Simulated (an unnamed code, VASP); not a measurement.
# PtS in VASP and in the unnamed code

File INCAR:

```
PREC = Accurate
ENCUT = 520
EDIFF = 1E-6
ISMEAR = 0
SIGMA = 0.02
LREAL = F
LASPH = T
NELM = 80
ALGO = Normal
ISIF = 2
LWAVE = F
LCHARG = T
GGA = PE
LELF = T
```

Contents of KPOINTS:

```
regular mesh
0
Gamma
  8 8 5
```

The input POSCAR:

```
PtS
1.0
    3.4944617300      0.0000000000      0.0000000000
    0.0000000000      3.4944617300      0.0000000000
    0.0000000000      0.0000000000      6.1162938900
Pt S
2 2
Direct
    0.0000000000      0.5000000000      0.0000000000
    0.5000000000      0.0000000000      0.5000000000
    0.0000000000      0.0000000000      0.2500000000
    0.0000000000      0.0000000000      0.7500000000
```

The input input.yaml:

```yaml
crystal:
  lattice:
    - [3.49446173, 0.0, 0.0]
    - [0.0, 3.49446173, 0.0]
    - [0.0, 0.0, 6.11629389]
  atoms:
    - { symbol: Pt, position: [0.0, 0.5, 0.0] }
    - { symbol: Pt, position: [0.5, 0.0, 0.5] }
    - { symbol: S, position: [0.0, 0.0, 0.25] }
    - { symbol: S, position: [0.0, 0.0, 0.75] }
hamiltonian:
  xc: pbe
  pseudopotentials: { kind: paw }
kpoints:
  mp_grid: { grid: [8, 8, 5] }
scf:
  occupations: { method: gaussian, width: 0.02 }
output:
  forces: true
  stress: true
  eigenvalues: true
```

The cell comes from a database or a generator and needn't be the stable form of this composition.

Alike in both runs: functional PBE; k mesh 8 × 8 × 5; occupations gaussian, width 0.02 eV; no spin polarisation.

|  | VASP | unnamed code |
| --- | --- | --- |
| version | VASP 6.6.1 | unnamed code |
| potentials or method | VASP PAW PBE potentials, release 64 (Pt, S) | unnamed-code PAW |
| plane-wave cutoff (eV) | 520 | 420 |
| valence electrons in the cell | 32 | 48 |
| task | electron localisation function | single point |

```tsv
	VASP	unnamed code	unnamed code less VASP
gap on the k mesh at the Fermi level (eV)	0.40	0.46	+0.066
least direct gap on the mesh (eV)	0.40	0.46	+0.066
pressure (GPa)	2.3	2.6	+0.31
largest component of the traceless stress (GPa)	0.21	0.16	-0.054
```

The two sets of potentials don't hold the same shells in valence.

Caveats: spin-orbit coupling is left out, which moves the levels of the heavy elements; an odd mesh through Γ misses points on the zone boundary, where band edges often lie (VASP); odd divisions of the mesh miss points on the zone boundary, where band edges often lie, so the gap on the mesh can be too wide (unnamed code). PBE gaps usually lie below the measured ones, often by a third to a half.

Run times:

|  | VASP | unnamed code |
| --- | --- | --- |
| wall time | not given | 2.8 s |
| run on | 1 core | 1 thread |
| processor | Intel Xeon Platinum 8488C (Sapphire Rapids) | Intel Xeon at 2.3 GHz |
| launch command | `mpirun -np 1 vasp_std > vasp.out` | `dft run input.yaml --threads 1 --pin off --max-ram 3584MiB --backend cpu --events-out ev --progress --plain --runs-dir out` |

Each time is that of a single run on a shared host, so it is rough. A run may also have computed things that aren't shown. The unnamed code was a development build.
